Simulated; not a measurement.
## NbN (P-6m2)

The calculation used an electronic-structure code, DFT r2SCAN, scalar-relativistic, plane waves, PAW.

Cutoff 500 eV; k points 18×18×14 on the computed 2-atom cell (Γ-centred); Gaussian smearing, width 0.10 eV; no spin polarisation.

The structure is relaxed at this level of theory with its symmetry kept. This form isn't the usual stable structure of the compound.

```yaml
crystal:
  lattice:
    - [2.95291, 0.00000, 0.00000]
    - [-1.47645, 2.55729, 0.00000]
    - [0.00000, 0.00000, 2.87649]
  atoms:
    - { symbol: Nb, position: [0.00000, 0.00000, 0.50000] }
    - { symbol: N, position: [0.66667, 0.33333, 0.00000] }
```

```
Space group                                                       : P-6m2 (No. 187)
Volume per atom                                                   : 10.86 Å³
Formation energy from the elements' standard states (uncorrected) : -1.332 eV/atom
Generalised Kohn–Sham band gap                                    : none (metal)
Density of states at the Fermi level                              : 0.15 states/eV per cell (so small that it hangs on the mesh: a semimetal, or crossings between mesh points)
Löwdin character within 0.5 eV of the Fermi level                 : Nb 4d 81 %, N 2p 12 %
Bulk modulus                                                      : 330 GPa
Its pressure derivative                                           : 4.3
Bader charges (e)                                                 : Nb (1 in the cell) 1.59, N (1 in the cell) -1.59
```

Cost: 6 runs of about 6.1 core-minutes in all, on Intel Xeon Platinum 8488C (Sapphire Rapids) (shared hosts).